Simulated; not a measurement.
## Bands of CoS

```yaml
crystal:
  lattice:
    - [3.34663, 0.00000, 0.00000]
    - [-1.67331, 2.89827, 0.00000]
    - [0.00000, 0.00000, 5.13878]
  atoms:
    - { symbol: Co, position: [0.00000, 0.00000, 0.50000] }
    - { symbol: Co, position: [0.00000, 0.00000, 0.00000] }
    - { symbol: S, position: [0.66667, 0.33333, 0.75000] }
    - { symbol: S, position: [0.33333, 0.66667, 0.25000] }
```

Atoms are numbered in the order listed.

The cell is the one relaxed in the Materials Project (mp-1274), not relaxed further here; entries there can be hypothetical.

Spin polarisation is left out, and whether a magnetic state lies lower isn't shown here.

All numbers below come from an electronic-structure code, DFT, r2SCAN, all-electron LAPW, scalar-relativistic.

Settings: a Γ-centred 14×14×8 k mesh, Fermi–Dirac smearing of 0.08 eV, basis error target 1 meV/atom, no spin polarisation.

Points in fractions of the reciprocal vectors of this cell: Γ (0, 0, 0), M (0.5, 0, 0), K (0.333, 0.333, 0), A (0, 0, 0.5), L (0.5, 0, 0.5), H (0.333, 0.333, 0.5). The path joins them by straight lines in the order Γ–M–K–Γ–A–L–H–A–L; legs that retrace an earlier one aren't tabulated. Energies are in eV from the Fermi level.

Metal or insulator at this level of theory?

No gap opens: metallic or semimetallic.

Tabulate bands 28 to 34, counted from the lowest band of the run, along the path.


```json
{"k (1/Å)": "0.00", "point": "Γ", "band 28": "-2.02", "band 29": "-1.17", "band 30": "-0.98", "band 31": "-0.98", "band 32": "0.17", "band 33": "2.41", "band 34": "2.41"}
{"k (1/Å)": "0.27", "point": "", "band 28": "-1.51", "band 29": "-1.27", "band 30": "-1.00", "band 31": "-0.05", "band 32": "0.12", "band 33": "1.63", "band 34": "2.21"}
{"k (1/Å)": "0.54", "point": "", "band 28": "-1.36", "band 29": "-1.29", "band 30": "-1.04", "band 31": "-0.12", "band 32": "0.72", "band 33": "1.05", "band 34": "2.14"}
{"k (1/Å)": "0.81", "point": "", "band 28": "-1.46", "band 29": "-1.46", "band 30": "-1.07", "band 31": "-0.60", "band 32": "0.29", "band 33": "1.48", "band 34": "2.36"}
{"k (1/Å)": "1.08", "point": "M", "band 28": "-1.53", "band 29": "-1.32", "band 30": "-1.09", "band 31": "-0.92", "band 32": "0.25", "band 33": "1.49", "band 34": "2.48"}
{"k (1/Å)": "1.24", "point": "", "band 28": "-1.51", "band 29": "-1.24", "band 30": "-1.10", "band 31": "-0.94", "band 32": "0.30", "band 33": "1.37", "band 34": "2.01"}
{"k (1/Å)": "1.40", "point": "", "band 28": "-1.46", "band 29": "-1.17", "band 30": "-1.00", "band 31": "-0.98", "band 32": "0.44", "band 33": "1.00", "band 34": "1.29"}
{"k (1/Å)": "1.55", "point": "", "band 28": "-1.39", "band 29": "-1.24", "band 30": "-1.09", "band 31": "-0.61", "band 32": "0.44", "band 33": "0.56", "band 34": "0.81"}
{"k (1/Å)": "1.71", "point": "K", "band 28": "-1.31", "band 29": "-1.31", "band 30": "-1.14", "band 31": "-0.13", "band 32": "-0.13", "band 33": "0.63", "band 34": "0.63"}
{"k (1/Å)": "2.02", "point": "", "band 28": "-1.39", "band 29": "-1.22", "band 30": "-1.14", "band 31": "-0.62", "band 32": "0.70", "band 33": "0.87", "band 34": "0.89"}
{"k (1/Å)": "2.34", "point": "", "band 28": "-1.36", "band 29": "-1.27", "band 30": "-1.08", "band 31": "-0.17", "band 32": "1.12", "band 33": "1.17", "band 34": "1.17"}
{"k (1/Å)": "2.65", "point": "", "band 28": "-1.45", "band 29": "-1.28", "band 30": "-1.00", "band 31": "0.10", "band 32": "0.14", "band 33": "1.60", "band 34": "1.99"}
{"k (1/Å)": "2.96", "point": "Γ", "band 28": "-2.02", "band 29": "-1.17", "band 30": "-0.98", "band 31": "-0.98", "band 32": "0.17", "band 33": "2.41", "band 34": "2.41"}
{"k (1/Å)": "3.11", "point": "", "band 28": "-1.65", "band 29": "-1.38", "band 30": "-0.78", "band 31": "-0.78", "band 32": "0.01", "band 33": "2.34", "band 34": "2.34"}
{"k (1/Å)": "3.27", "point": "", "band 28": "-1.64", "band 29": "-1.64", "band 30": "-0.40", "band 31": "-0.18", "band 32": "-0.18", "band 33": "2.11", "band 34": "2.11"}
{"k (1/Å)": "3.42", "point": "", "band 28": "-1.82", "band 29": "-1.71", "band 30": "-0.91", "band 31": "0.52", "band 32": "0.52", "band 33": "1.72", "band 34": "1.72"}
{"k (1/Å)": "3.57", "point": "A", "band 28": "-2.05", "band 29": "-1.39", "band 30": "-1.39", "band 31": "1.18", "band 32": "1.18", "band 33": "1.18", "band 34": "1.18"}
{"k (1/Å)": "3.84", "point": "", "band 28": "-2.01", "band 29": "-1.11", "band 30": "-1.11", "band 31": "0.69", "band 32": "0.69", "band 33": "1.08", "band 34": "1.08"}
{"k (1/Å)": "4.11", "point": "", "band 28": "-1.86", "band 29": "-0.84", "band 30": "-0.84", "band 31": "0.35", "band 32": "0.35", "band 33": "0.79", "band 34": "0.79"}
{"k (1/Å)": "4.39", "point": "", "band 28": "-1.59", "band 29": "-1.13", "band 30": "-1.13", "band 31": "0.41", "band 32": "0.41", "band 33": "0.93", "band 34": "0.93"}
{"k (1/Å)": "4.66", "point": "L", "band 28": "-1.42", "band 29": "-1.29", "band 30": "-1.29", "band 31": "0.20", "band 32": "0.20", "band 33": "1.33", "band 34": "1.33"}
{"k (1/Å)": "4.81", "point": "", "band 28": "-1.40", "band 29": "-1.33", "band 30": "-1.33", "band 31": "0.00", "band 32": "0.00", "band 33": "1.55", "band 34": "1.55"}
{"k (1/Å)": "4.97", "point": "", "band 28": "-1.49", "band 29": "-1.28", "band 30": "-1.28", "band 31": "-0.29", "band 32": "-0.29", "band 33": "1.88", "band 34": "1.88"}
{"k (1/Å)": "5.13", "point": "", "band 28": "-1.66", "band 29": "-1.10", "band 30": "-1.10", "band 31": "-0.53", "band 32": "-0.53", "band 33": "2.11", "band 34": "2.11"}
{"k (1/Å)": "5.28", "point": "H", "band 28": "-1.77", "band 29": "-0.96", "band 30": "-0.96", "band 31": "-0.67", "band 32": "-0.67", "band 33": "2.20", "band 34": "2.20"}
{"k (1/Å)": "5.60", "point": "", "band 28": "-1.45", "band 29": "-1.36", "band 30": "-1.36", "band 31": "-0.32", "band 32": "-0.32", "band 33": "1.76", "band 34": "1.76"}
{"k (1/Å)": "5.91", "point": "", "band 28": "-1.87", "band 29": "-0.89", "band 30": "-0.89", "band 31": "-0.02", "band 32": "-0.02", "band 33": "1.05", "band 34": "1.05"}
{"k (1/Å)": "6.22", "point": "", "band 28": "-2.03", "band 29": "-1.03", "band 30": "-1.03", "band 31": "0.55", "band 32": "0.55", "band 33": "1.06", "band 34": "1.06"}
{"k (1/Å)": "6.53", "point": "A", "band 28": "-2.05", "band 29": "-1.39", "band 30": "-1.39", "band 31": "1.18", "band 32": "1.18", "band 33": "1.18", "band 34": "1.18"}
```

Timing: the run behind this (4 atoms in its input) took 83 s (wall time) on one thread (processor not recorded). The program was a development build.
